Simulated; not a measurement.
Runs of the program on MoS2. The structure is trigonal, space group P-3m1 (No. 164). Conventional cell: a = 3.227 Å, b = 3.227 Å, c = 6.312 Å, α = 90.00°, β = 90.00°, γ = 120.00°. Around Mo (site symmetry -3m) lie 6 S at 2.42 Å. Around S (site symmetry 3m) lie 3 Mo at 2.42 Å. Measurements of this composition are mostly on another form, of space group No. 194.

| task | level | cell | k mesh | atoms under strain | points for each segment of the path | gap on the mesh (eV) | pressure (GPa) | relaxed volume (Å³/atom) | largest force (eV/Å) |
| --- | --- | --- | --- | --- | --- | --- | --- | --- | --- |
| relaxation of cell and atoms | PBEsol+D4 | relaxed | 9 × 9 × 4 | - | - | - | 0.0 | 16.28 | - |
| relaxation of cell and atoms | RPBE+D4 | relaxed | 9 × 9 × 4 | - | - | - | 0.0 | (b) | - |
| elastic constants | PBEsol | as given | 7 × 7 × 3 | clamped | - | none | (a) | - | - |
| relaxation of cell and atoms | RPBE+D3(BJ) | relaxed | 9 × 9 × 4 | - | - | - | 0.0 | 13.72 | 0.01 |
| band structure | PBEsol | as given | 9 × 9 × 4 | - | 14 | none | -3.4 | - | 0.02 |

Alike in all rows: potentials or basis built-in PAW; no spin polarisation; cutoff (eV) 420; smearing fermi-dirac 0.05 eV.

**Question.** Fill in the values left out.

**Answer.** (a) -3.2; (b) 16.22.

Caveats: the PAW data sets come from PBE, with cores solved anew for the run's functional, which leaves a small shift of forces and pressure; the plane-wave basis is chosen anew once the cell has moved, so the energies of steps on either side of that aren't comparable (some runs); this functional lacks dispersion, which binds the layers, so the pressure and a relaxed spacing across them are unreliable (some runs); the cell is more than 3 GPa from zero pressure, which shifts response properties (some runs); elastic constants of metals need much finer meshes, so these are rough (some runs); the volume moved by over 15 % (some runs).

A k mesh can miss the band edges, and the runs leave out spin-orbit coupling on Mo.

A gap of «none» marks a metal or a gap under the smearing width.

Runs at the PBE level aren't shown here.

Wall time of the runs with 3 atoms in the input: PBEsol band structure, 5.9 s; PBEsol elastic-constant run, 16 s; PBEsol+D4 cell relaxation, 17 s; RPBE+D4 cell relaxation, 29 s; RPBE+D3(BJ) cell relaxation, 33 s. They ran on 2 threads of Intel Xeon at 2.5 GHz (Skylake/Cascade Lake). Launch command: `dft run input.yaml --threads 2 --pin off --max-ram 5632MiB --backend cpu --events-out ev --progress --plain --runs-dir out`. The times give a sense of scale, and aren't a controlled comparison. The hosts were shared, and the program was a development build.
